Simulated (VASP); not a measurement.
# SiC (Moissanite 3C) (F-43m) in VASP: further runs, part 3 of 3

VASP 6.6.1. Earlier steps stand in the parts before.

## (5) Band structure, PW91

File INCAR:

```
  ALGO = Normal
  EDIFF = 1E-6
  ENCUT = 520
  GGA = 91
  ISIF = 2
  ISMEAR = -1
  LASPH = T
  LCHARG = F
  LREAL = F
  LWAVE = F
  NBANDS = 11
  NELM = 80
  PREC = Accurate
  SIGMA = 0.05
```

File KPOINTS:

```
k-points
0
Gamma
  10 10 10
```

File POSCAR:

```
SiC
1.0
    0.0000000000      2.1790000000      2.1790000000
    2.1790000000      0.0000000000      2.1790000000
    2.1790000000      2.1790000000      0.0000000000
Si C
1 1
Direct
    0.0000000000      0.0000000000      0.0000000000
    0.7500000000      0.7500000000      0.7500000000
```

File KPOINTS_OPT:

```
path GXWKGLUWLK,UX
20
line-mode
reciprocal
 0.0000000000  0.0000000000  0.0000000000  G
 0.5000000000  0.0000000000  0.5000000000  X

 0.5000000000  0.0000000000  0.5000000000  X
 0.5000000000  0.2500000000  0.7500000000  W

 0.5000000000  0.2500000000  0.7500000000  W
 0.3750000000  0.3750000000  0.7500000000  K

 0.3750000000  0.3750000000  0.7500000000  K
 0.0000000000  0.0000000000  0.0000000000  G

 0.0000000000  0.0000000000  0.0000000000  G
 0.5000000000  0.5000000000  0.5000000000  L

 0.5000000000  0.5000000000  0.5000000000  L
 0.6250000000  0.2500000000  0.6250000000  U

 0.6250000000  0.2500000000  0.6250000000  U
 0.5000000000  0.2500000000  0.7500000000  W

 0.5000000000  0.2500000000  0.7500000000  W
 0.5000000000  0.5000000000  0.5000000000  L

 0.5000000000  0.5000000000  0.5000000000  L
 0.3750000000  0.3750000000  0.7500000000  K

 0.6250000000  0.2500000000  0.6250000000  U
 0.5000000000  0.0000000000  0.5000000000  X
```

Launch:

```sh
> cat potpaw_PBE.64/Si/POTCAR potpaw_PBE.64/C/POTCAR > POTCAR
> mpirun -np 1 vasp_std > vasp.out
```

It converged, with:

- Free energy: -15.0717 eV
- Pressure: 3.4 GPa
- Band gap on the k mesh: 1.39 eV, indirect (least direct gap 4.57 eV)
- Band gap along the path: 1.39 eV, indirect (least direct gap 4.57 eV)

Levels at the corners of the path, in eV from the valence-band top:
| point | band 2 | band 3 | band 4 | band 5 | band 6 | band 7 |
| --- | --- | --- | --- | --- | --- | --- |
| Γ | 0.00 | 0.00 | 0.00 | 6.25 | 7.31 | 7.31 |
| X | -7.78 | -3.18 | -3.18 | 1.39 | 4.34 | 14.02 |
| X | -7.78 | -3.18 | -3.18 | 1.39 | 4.34 | 14.02 |
| W | -7.01 | -4.97 | -4.67 | 5.23 | 9.46 | 9.46 |
| W | -7.01 | -4.97 | -4.67 | 5.23 | 9.46 | 9.46 |
| K | -7.25 | -5.52 | -2.59 | 3.14 | 7.78 | 11.85 |
| K | -7.25 | -5.52 | -2.59 | 3.14 | 7.78 | 11.85 |
| Γ | 0.00 | 0.00 | 0.00 | 6.25 | 7.31 | 7.31 |
| Γ | 0.00 | 0.00 | 0.00 | 6.25 | 7.31 | 7.31 |
| L | -8.51 | -1.05 | -1.05 | 5.45 | 7.25 | 7.25 |
| L | -8.51 | -1.05 | -1.05 | 5.45 | 7.25 | 7.25 |
| U | -7.25 | -5.52 | -2.59 | 3.14 | 7.78 | 11.85 |
| U | -7.25 | -5.52 | -2.59 | 3.14 | 7.78 | 11.85 |
| W | -7.01 | -4.97 | -4.67 | 5.23 | 9.46 | 9.46 |
| W | -7.01 | -4.97 | -4.67 | 5.23 | 9.46 | 9.46 |
| L | -8.51 | -1.05 | -1.05 | 5.45 | 7.25 | 7.25 |
| L | -8.51 | -1.05 | -1.05 | 5.45 | 7.25 | 7.25 |
| K | -7.25 | -5.52 | -2.59 | 3.14 | 7.78 | 11.85 |
| U | -7.25 | -5.52 | -2.59 | 3.14 | 7.78 | 11.85 |
| X | -7.78 | -3.18 | -3.18 | 1.39 | 4.34 | 14.02 |

Caveat: the PAW data sets were made with another functional, which shifts forces and pressure a little.

## (6) Band structure, AM05

File INCAR:

```
SYSTEM = SiC
PREC = Accurate ; ENCUT = 520
EDIFF = 1E-7 ; ISMEAR = -1
SIGMA = 0.05 ; LREAL = .False.
LASPH = .True. ; NELM = 80
ALGO = Normal ; ISIF = 2
LWAVE = .False. ; LCHARG = .False.
GGA = AM ; NBANDS = 11
```

File KPOINTS:

```
regular mesh
0
Gamma
  10 10 10
  0 0 0
```

POSCAR is that of step 5.

KPOINTS_OPT is that of step 5.

Potentials or basis: VASP PAW PBE potentials, release 64 (Si, C).

Launch:

```sh
> cat potpaw_PBE.64/Si/POTCAR potpaw_PBE.64/C/POTCAR > POTCAR
> mpirun -np 1 vasp_std > vasp.out
```

Results (log left out):

| Property | Result |
| --- | --- |
| Free energy | -15.5841 eV |
| Pressure | -0.3 GPa |
| Band gap on the k mesh | 1.23 eV, indirect (least direct gap 4.45 eV) |
| Band gap along the path | 1.23 eV, indirect (least direct gap 4.45 eV) |

Levels at the corners of the path, in eV from the valence-band top:
```csv
point,band 2,band 3,band 4,band 5,band 6,band 7
Γ,0.00,0.00,0.00,6.24,7.24,7.24
X,-7.82,-3.21,-3.21,1.23,4.23,13.96
X,-7.82,-3.21,-3.21,1.23,4.23,13.96
W,-7.02,-5.05,-4.75,5.11,9.38,9.44
W,-7.02,-5.05,-4.75,5.11,9.38,9.44
K,-7.29,-5.61,-2.62,3.00,7.69,11.77
K,-7.29,-5.61,-2.62,3.00,7.69,11.77
Γ,0.00,0.00,0.00,6.24,7.24,7.24
Γ,0.00,0.00,0.00,6.24,7.24,7.24
L,-8.59,-1.06,-1.06,5.42,7.13,7.13
L,-8.59,-1.06,-1.06,5.42,7.13,7.13
U,-7.29,-5.61,-2.62,3.00,7.69,11.77
U,-7.29,-5.61,-2.62,3.00,7.69,11.77
W,-7.02,-5.05,-4.75,5.11,9.38,9.44
W,-7.02,-5.05,-4.75,5.11,9.38,9.44
L,-8.59,-1.06,-1.06,5.42,7.13,7.13
L,-8.59,-1.06,-1.06,5.42,7.13,7.13
K,-7.29,-5.61,-2.62,3.00,7.69,11.77
U,-7.29,-5.61,-2.62,3.00,7.69,11.77
X,-7.82,-3.21,-3.21,1.23,4.23,13.96
```

Caveat: the PAW data sets were made with another functional, which shifts forces and pressure a little.

## (7) Overview

```csv
level,gap on the mesh (eV),pressure (GPa)
RPBE,1.36,-
revPBE,1.36,-
BLYP,1.70,-
PW91,1.39,3.4
AM05,1.23,-0.3
```

Alike in all rows: task band structure; potentials or basis VASP PAW PBE potentials, release 64 (Si, C); no spin polarisation; cell as given; k mesh 10 × 10 × 10; cutoff (eV) 520; smearing fermi-dirac 0.05 eV.

On the cell as given the gap runs from 1.23 eV (AM05) to 1.70 eV (BLYP).

Caveats: the PAW data sets were made with another functional, which shifts forces and pressure a little.

Total energies depend on the potentials used, so only differences within one code and one set of settings carry meaning.

## (8) How close it comes

Step 2. Against the measured gap of SiC, 2.4 eV (indirect; quoted in “Insight into the structural, elastic and electronic properties of a new orthorhombic 6O-SiC polytype”, 2020, pmc:7200658), the calculated 1.37 eV is off by -1.03 eV. The value is that of RPBE, without temperature or zero-point motion. Semilocal functionals fall short of measured gaps as a rule.

Step 3. Against the measured gap of SiC, 2.4 eV (indirect; quoted in “Insight into the structural, elastic and electronic properties of a new orthorhombic 6O-SiC polytype”, 2020, pmc:7200658), the calculated 1.36 eV is off by -1.04 eV. The value is that of revPBE, without temperature or zero-point motion. Semilocal functionals fall short of measured gaps as a rule.

Step 4. Against the measured gap of SiC, 2.4 eV (indirect; quoted in “Insight into the structural, elastic and electronic properties of a new orthorhombic 6O-SiC polytype”, 2020, pmc:7200658), the calculated 1.70 eV is off by -0.70 eV. The value is that of BLYP, without temperature or zero-point motion. Semilocal functionals fall short of measured gaps as a rule.

Step 5. Against the measured gap of SiC, 2.4 eV (indirect; quoted in “Insight into the structural, elastic and electronic properties of a new orthorhombic 6O-SiC polytype”, 2020, pmc:7200658), the calculated 1.39 eV is off by -1.01 eV. The value is that of PW91, without temperature or zero-point motion. Semilocal functionals fall short of measured gaps as a rule.

Step 6. Measured gap of SiC: 2.4 eV (indirect; quoted in “Insight into the structural, elastic and electronic properties of a new orthorhombic 6O-SiC polytype”, 2020, pmc:7200658). This calculation gives 1.23 eV (-1.17 eV). The value is that of AM05, without temperature or zero-point motion. Semilocal functionals fall short of measured gaps as a rule.
